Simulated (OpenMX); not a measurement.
ZrS, 2 atoms in the cell. The typed cell holds 2 atoms: a = 3.712 Å, b = 3.712 Å, c = 3.712 Å, α = 60.00°, β = 60.00°, γ = 60.00°.  The cell isn't the ideal one: atoms moved at random, drawn with an rms of 0.05 Å.

| Property | Result |
| --- | --- |
| Program | OpenMX 3.8.5 |
| Task | single point |
| Functional | PBE |
| Potentials or basis | OpenMX 2013 PBE set, Zr7.0-s3p2d2, S7.0-s2p2d1f1, grid cutoff 400 Ry |
| k mesh | 9 × 9 × 9 |
| Occupations | fermi-dirac, width 0.05 eV |
| Spin | no spin polarisation |
| Mixing scheme | rmm-diisk |
| SCF threshold | 1e-08 Ha |
| Solver | band |
| Max SCF cycles | 100 |

Potentials or basis: OpenMX 2013 PBE set, Zr7.0-s3p2d2, S7.0-s2p2d1f1, grid cutoff 400 Ry.

Launch:

```bash
$ openmx ZrS.dat -nt 1 > ZrS.std
```

Hardware: 1 thread of Arm Neoverse N1 (shared host).

How long does it take, and how much memory?

It took 2.3 min on 1 thread of Arm Neoverse N1, with other jobs on the host, peak memory 0.61 GiB. Counts: k points 365, basis 39, scf iterations 16.
